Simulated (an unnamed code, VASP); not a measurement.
Given: the input of a run of VASP 6.6.1 on TiO.

File INCAR:

```
SYSTEM = TiO
PREC = Accurate ; ENCUT = 520
EDIFF = 1E-7 ; ISMEAR = -1
SIGMA = 0.05 ; LREAL = .False.
LASPH = .True. ; NELM = 80
ALGO = Normal ; ISIF = 2
LWAVE = .False. ; LCHARG = .True.
GGA = PE ; LELF = .True.
LVHAR = .True. ; NBANDS = 36
```

File KPOINTS:

```
regular mesh
0
Gamma
  6 6 9
  0 0 0
```

Contents of POSCAR:

```
TiO
1.0
    4.9890877720      0.0000000000      0.0000000000
   -2.4945438860      4.3206767523      0.0000000000
    0.0000000000      0.0000000000      2.8733134400
Ti O
3 3
Direct
   -0.0046740000     -0.0096470000      0.0173020000
    0.3191840000      0.6540730000      0.4928320000
    0.6568660000      0.3218940000      0.4951370000
    0.0027600000      0.3935020000      0.0035090000
    0.3896170000     -0.0031070000      0.0059000000
    0.6037130000      0.6024150000     -0.0038620000
```

Potentials or basis: VASP PAW PBE potentials, release 64 (Ti_sv, O).

Command:

```bash
$ cat potpaw_PBE.64/Ti_sv/POTCAR potpaw_PBE.64/O/POTCAR > POTCAR
$ mpirun -np 1 vasp_std > vasp.out
```

Set up the same calculation for the unnamed code. Potentials there: unnamed-code PAW.

As run (the cutoff follows the program's own potentials):

input.yaml

```yaml
crystal:
  lattice:
    - [4.989087772, 0.0, 0.0]
    - [-2.494543886, 4.3206767523, 0.0]
    - [0.0, 0.0, 2.87331344]
  atoms:
    - { symbol: Ti, position: [-0.004674, -0.009647, 0.017302] }
    - { symbol: Ti, position: [0.319184, 0.654073, 0.492832] }
    - { symbol: Ti, position: [0.656866, 0.321894, 0.495137] }
    - { symbol: O, position: [0.00276, 0.393502, 0.003509] }
    - { symbol: O, position: [0.389617, -0.003107, 0.0059] }
    - { symbol: O, position: [0.603713, 0.602415, -0.003862] }
hamiltonian:
  xc: pbe
  pseudopotentials: { kind: paw }
kpoints:
  mp_grid: { grid: [6, 6, 9] }
scf:
  occupations: { method: fermi_dirac, width: 0.05 }
output:
  forces: true
  stress: true
  eigenvalues: true
```

Potentials or basis: unnamed-code PAW.

Run with:

```sh
$ dft run input.yaml --threads 2 --pin off --max-ram 5120MiB --backend cpu --events-out ev --progress --plain --runs-dir out
```

Both were run:

|  | VASP | unnamed code | unnamed code less VASP |
| --- | --- | --- | --- |
| gap on the k mesh at the Fermi level (eV) | none | none | - |
| pressure (GPa) | 3.9 | 3.2 | -0.70 |
| largest component of the traceless stress (GPa) | 1.50 | 1.42 | -0.076 |
| rms of the force components (eV/Å) | 0.380 | 0.373 | -0.0069 |

Atom by atom the forces differ by 0.010 eV/Å (rms over components). A gap of «none» marks a metal or a gap that the smearing closes. The functional is the same, so the differences come from potentials, cutoffs and numerics.

Caveats: semilocal functionals often make such compounds metallic where correlation or magnetic order opens a gap, which also shifts bond lengths; the pressure holds a Pulay correction of +0.6 GPa for the finite cutoff (unnamed code).

Cost of the runs:

- unnamed code: 15 s of wall time on 2 threads of an Intel Xeon at 2.7 GHz, started by `dft run input.yaml --threads 2 --pin off --max-ram 5120MiB --backend cpu --events-out ev --progress --plain --runs-dir out`.

Each run was timed once on a shared host, so it is rough. A run may also have computed things that aren't shown. The unnamed code was a development build. These times show the scale of the cost.
